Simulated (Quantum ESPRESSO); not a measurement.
Crystal: TbC2.

```xyz
3
Lattice="-1.8390 1.8390 3.1030 1.8390 -1.8390 3.1030 1.8390 1.8390 -3.1030" Properties=species:S:1:pos:R:3 pbc="T T T"
Tb   -0.0006   -0.0299   -0.0158
C     0.0009   -0.0057    3.7808
C    -0.0130    0.0188    2.4218
```

The cell isn't the ideal one: atoms moved at random, drawn with an rms of 0.05 Å.

Below is the output of Quantum ESPRESSO 7.5 for this cell. Logs are shortened: lines on timing, memory, paths and dates and some standing lists are left out, and cuts for length are marked.

```text
This program is part of the open-source Quantum ESPRESSO suite
     for quantum simulation of materials; please cite
         "P. Giannozzi et al., J. Phys.:Condens. Matter 21 395502 (2009);
         "P. Giannozzi et al., J. Phys.:Condens. Matter 29 465901 (2017);
         "P. Giannozzi et al., J. Chem. Phys. 152 154105 (2020);
     in publications or presentations arising from this work. More details at

     file Tb.paw.z_19.atompaw.wentzcovitch.v1.2.upf: wavefunction(s)  6S 0P 5D 0D 4F 0F renormalized
     file C.pbe-n-kjpaw_psl.1.0.0.UPF: wavefunction(s)  2S 2P renormalized

     K-points division:     npool     =       2
     Subspace diagonalization in iterative solution of the eigenvalue problem:
     a serial algorithm will be used

     G-vector sticks info
     --------------------
     sticks:   dense  smooth     PW     G-vecs:    dense   smooth      PW
     Sum        2011    1013    357                44203    15575    3281

     Using Slab Decomposition

     bravais-lattice index     =            0
     lattice parameter (alat)  =       7.6510  a.u.
     unit-cell volume          =     283.2708 (a.u.)^3
     number of atoms/cell      =            3
     number of atomic types    =            2
     number of electrons       =        27.00
     number of Kohn-Sham states=           24
     kinetic-energy cutoff     =      55.0000  Ry
     charge density cutoff     =     440.0000  Ry
     scf convergence threshold =      6.0E-10
     mixing beta               =       0.3000
     number of iterations used =            8  plain     mixing
     Exchange-correlation= SLA  PW   PBX  PBC
                           (   1   4   3   4   0   0   0)

     celldm(1)=   7.651046  celldm(2)=   0.000000  celldm(3)=   0.000000
     celldm(4)=   0.000000  celldm(5)=   0.000000  celldm(6)=   0.000000

     crystal axes: (cart. coord. in units of alat)
               a(1) = (  -0.454213   0.454213   0.766408 )
               a(2) = (   0.454213  -0.454213   0.766408 )
               a(3) = (   0.454213   0.454213  -0.766408 )

     reciprocal axes: (cart. coord. in units 2 pi/alat)
               b(1) = (  0.000000  1.100805  0.652394 )
               b(2) = (  1.100805  0.000000  0.652394 )
[... 32 lines left out ...]
     C                 4.00    12.01100     C ( 1.00)

     Starting magnetic structure
     atomic species   magnetization
     Tb              0.316
     C               0.000

     No symmetry found

   Cartesian axes

     site n.     atom                  positions (alat units)
         1        Tb     tau(   1) = (  -0.0001526  -0.0073819  -0.0039133  )
         2        C      tau(   2) = (   0.0002217  -0.0014162   0.9338156  )
         3        C      tau(   3) = (  -0.0032017   0.0046489   0.5981482  )

     number of k points=   504  Fermi-Dirac smearing, width (Ry)=  0.0037

     Number of k-points >= 100: set verbosity='high' to print them.

     Dense  grid:    44203 G-vectors     FFT dimensions: (  54,  54,  54)

     Smooth grid:    15575 G-vectors     FFT dimensions: (  40,  40,  40)

     Generating pointlists ...
     new r_m :   0.2455 (alat units)  1.8782 (a.u.) for type    1
     new r_m :   0.1385 (alat units)  1.0596 (a.u.) for type    2

     Initial potential from superposition of free atoms

     starting charge      26.9955, renormalised to      27.0000
     Starting wfcs are   40 randomized atomic wfcs
     Checking if some PAW data can be deallocated...

     Self-consistent Calculation

     iteration #  1     ecut=    55.00 Ry     beta= 0.30
     Davidson diagonalization with overlap
     ethr =  1.00E-02,  avg # of iterations =  2.5

     total energy              =    -765.53261880 Ry
     estimated scf accuracy    <       0.71587326 Ry
[... 334 lines left out ...]
     iteration # 35     ecut=    55.00 Ry     beta= 0.30
     Davidson diagonalization with overlap
     ethr =  2.64E-12,  avg # of iterations =  2.9

     Magnetic moment per site  (integrated on atomic sphere of radius R)
     atom   1 (R=0.245)  charge= 15.2965  magn=  5.7911
     atom   2 (R=0.138)  charge=  1.4279  magn= -0.0172
     atom   3 (R=0.138)  charge=  1.4269  magn= -0.0169

     End of self-consistent calculation

     Number of k-points >= 100: set verbosity='high' to print the bands.

     the Fermi energy is    12.7098 ev

!    total energy              =    -765.71337737 Ry
     total all-electron energy =      -881.241573 Ry
     estimated scf accuracy    <          5.6E-10 Ry
     smearing contrib. (-TS)   =      -0.00304737 Ry
     internal energy E=F+TS    =    -765.71032999 Ry

     The total energy is F=E-TS. E is the sum of the following terms:
     one-electron contribution =    -120.32600011 Ry
     hartree contribution      =      77.91520866 Ry
     xc contribution           =     -34.95701805 Ry
     ewald contribution        =    -202.16274748 Ry
     one-center paw contrib.   =    -486.17977301 Ry

     total magnetization       =     5.75 Bohr mag/cell
     absolute magnetization    =     5.99 Bohr mag/cell

     convergence has been achieved in  35 iterations

     Forces acting on atoms (cartesian axes, Ry/au):

     atom    1 type  1   force =    -0.00129454    0.00860311    0.00657515
     atom    2 type  2   force =    -0.00238066    0.00106555   -0.11144012
     atom    3 type  2   force =     0.00367520   -0.00966867    0.10486497

     Total force =     0.153780     Total SCF correction =     0.000008

     Computing stress (Cartesian axis) and pressure

          total   stress  (Ry/bohr**3)                   (kbar)     P=      -37.14
  -0.00000450  -0.00000209  -0.00000260           -0.66       -0.31       -0.38
  -0.00000209  -0.00000974   0.00000346           -0.31       -1.43        0.51
  -0.00000260   0.00000346  -0.00074316           -0.38        0.51     -109.32

=------------------------------------------------------------------------------=
   JOB DONE.
=------------------------------------------------------------------------------=
```

Problem. What input gives this log?

Solution. Single point with PBE, collinear spin, ferromagnetic start. The files as run (others can give the same):

pw.in
```
&CONTROL
  calculation = 'scf'
  prefix = 'pwscf'
  outdir = './tmp'
  pseudo_dir = './pseudo'
  tprnfor = .true.
  tstress = .true.
  disk_io = 'nowf'
/
&SYSTEM
  ibrav = 0
  nat = 3
  ntyp = 2
  ecutwfc = 55
  ecutrho = 440
  nbnd = 24
  occupations = 'smearing'
  smearing = 'fd'
  degauss = 0.00367493
  nspin = 2
  starting_magnetization(1) = 0.3158
  starting_magnetization(2) = 0
/
&ELECTRONS
  conv_thr = 6d-10
  electron_maxstep = 120
  mixing_beta = 0.3
/
ATOMIC_SPECIES
Tb   158.9254 Tb.paw.z_19.atompaw.wentzcovitch.v1.2.upf
C     12.0110 C.pbe-n-kjpaw_psl.1.0.0.UPF
CELL_PARAMETERS angstrom
  -1.8390000000    1.8390000000    3.1030000000
   1.8390000000   -1.8390000000    3.1030000000
   1.8390000000    1.8390000000   -3.1030000000
ATOMIC_POSITIONS crystal
Tb    -0.0106790000   -0.0027210000   -0.0082940000
C      0.6076570000    0.6094600000   -0.0013150000
C      0.3953460000    0.3867040000    0.0015930000
K_POINTS automatic
10 10 10 0 0 0
```

Potentials or basis: SSSP 1.3 efficiency PBE.
Command:
```bash
$ OMP_NUM_THREADS=1 mpirun -n 2 pw.x -nk 2 -in pw.in > pw.out
```

Caveat: the magnetic or orbital state may not be the lowest; spin-orbit coupling is left out, which moves the levels of the heavy elements; without U or exact exchange the f levels are misplaced, which can close gaps and shift moments and volumes.

Timing: the PBE single point behind this (3 atoms in its input) needed 22 min on 2 MPI ranks of Intel Xeon Platinum 8375C (Ice Lake). The host was shared with other jobs, which can slow a run.
